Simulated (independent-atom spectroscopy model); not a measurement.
## Photoelectron survey of SrP₃

Material: SrP₃, density 3.427 g/cm³ (from a cell in the Crystallography Open Database). Peak areas are calculated for a homogeneous solid (computed cross sections, dipole angular factors, TPP-2M paths, tabulated binding energies of the elements, no chemical shifts). The TPP-2M gap parameter is set to 0, which shortens the paths if the solid is an insulator. The tabulated P 2p energy lies about 5 eV above that of elemental phosphorus, near the values of phosphates. At this photon energy non-dipole terms are ignored and TPP-2M is extrapolated. Listed are full shells bound by more than 14 eV, with kinetic energy above 150 eV and area above 1 % of the strongest (a doublet is listed only if both partners pass the cuts on binding and kinetic energy, and then whole if its stronger partner passes 1 %); Auger lines and the 2s levels of N, O and F are left out, and shallow levels are bands in real solids.

Conditions: photon energy 9251.7 eV, 90° between source and analyser.

| binding energy (eV) | assignment | relative intensity |
| --- | --- | --- |
| 38.9 | Sr 4s | 1.7 |
| 189.3 | P 2s | 8.1 |
| 270.0 | Sr 3p3/2 | 7.3 |
| 280.3 | Sr 3p1/2 | 4.1 |
| 358.7 | Sr 3s | 11.2 |
| 1940.0 | Sr 2p3/2 | 42.2 |
| 2007.0 | Sr 2p1/2 | 23.6 |
| 2145.5 | P 1s | 100.0 |
| 2216.0 | Sr 2s | 54.7 |

Task: How do the shares of the listed intensity compare with the atomic fractions?

Result: Sr: 57.3 % of the intensity, 25.0 % of the atoms; P: 42.7 % of the intensity, 75.0 % of the atoms. Subshell cross sections and mean free paths differ from peak to peak.
